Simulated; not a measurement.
# Two inputs for PbSeO4

Cell: an entry of the Crystallography Open Database (COD), atoms as given.

```cif
data_PbSeO4
_symmetry_space_group_name_H-M 'P2_1/c'
_symmetry_Int_Tables_number 14
_cell_length_a 6.9540
_cell_length_b 7.4070
_cell_length_c 8.7703
_cell_angle_alpha 90.000
_cell_angle_beta 127.406
_cell_angle_gamma 90.000
loop_
_atom_site_label
_atom_site_type_symbol
_atom_site_symmetry_multiplicity
_atom_site_Wyckoff_symbol
_atom_site_fract_x
_atom_site_fract_y
_atom_site_fract_z
Pb Pb 4 e 0.1859 0.1493 0.7840
Se Se 4 e 0.6860 0.1636 0.8041
O9 O 4 e 0.8093 0.0057 0.7603
O13 O 4 e 0.8662 0.3396 0.8804
O17 O 4 e 0.6599 0.1102 0.9748
O21 O 4 e 0.4075 0.2083 0.6194
```

One atom of each set is listed.

Reference run. Level of theory: DFT, PBE, plane waves and PAW, scalar-relativistic, 420 eV cutoff, Γ-centred 5×4×4 k-points, Fermi–Dirac smearing 0.02 eV.

**Question.** The input is changed as follows: `kpoints.mp_grid.grid`: [5, 4, 4] → [1, 1, 1]; `scf.max_iter`: not typed → 100. What happens to V_zz (10²¹ V/m²) and η?

**Answer.** 

```
site  V_zz reference  η reference  V_zz changed  η changed
  Pb            4.79         0.40          5.24       0.25
  Se            1.80         0.66         -2.89       0.36
  O9           16.50         0.14         17.21       0.12
 O13           15.99         0.20         16.86       0.21
 O17           16.01         0.15         16.19       0.15
 O21           16.41         0.18         17.43       0.12
```

The largest change of V_zz along a kept axis is on O21, from 16.41 to 17.43. The whole tensor moves most on Pb, by 2.92 along its most changed direction. In per cent, |V_zz| changes by +9 on Pb, +1 to +6 on O (all sites that start above 0.5, bar those whose gradient vanishes or changes sign or whose main axis turns by over 40°). Where |V_zz| stays above 0.1 and the axes keep their order, η moves most on Pb, from 0.40 to 0.25. On Se the largest principal value lies along another axis in the second run, so the two V_zz can't be compared directly. SCF iterations: 8 and 9. The changed input holds the Γ point alone as its k-mesh, so its numbers aren't properties of the crystal.

On the reference run: The calculated pressure of 7 GPa (PBE) comes partly from the unrelaxed atoms: it is 3.4 GPa once they are relaxed in the same cell. The largest force is 1.3 eV/Å, so the atoms aren't at the calculated equilibrium and relaxing them would move these values. Spin–orbit coupling is left out, which by the program's warning shifts gradients at and beside heavy atoms such as Pb by some per cent, and by up to a factor of two.

Timing: 3 timed runs behind this (inputs of 24 atoms) took 3.1 s to 1.7 min of wall time each, on 4 threads of Arm Neoverse V2. Launch command: `dft run input.yaml --threads 4 --pin off --max-ram 8192MiB --backend cpu --events-out ev --progress --plain --runs-dir out`. The hosts were shared, so the times are rough. The program was a development build.
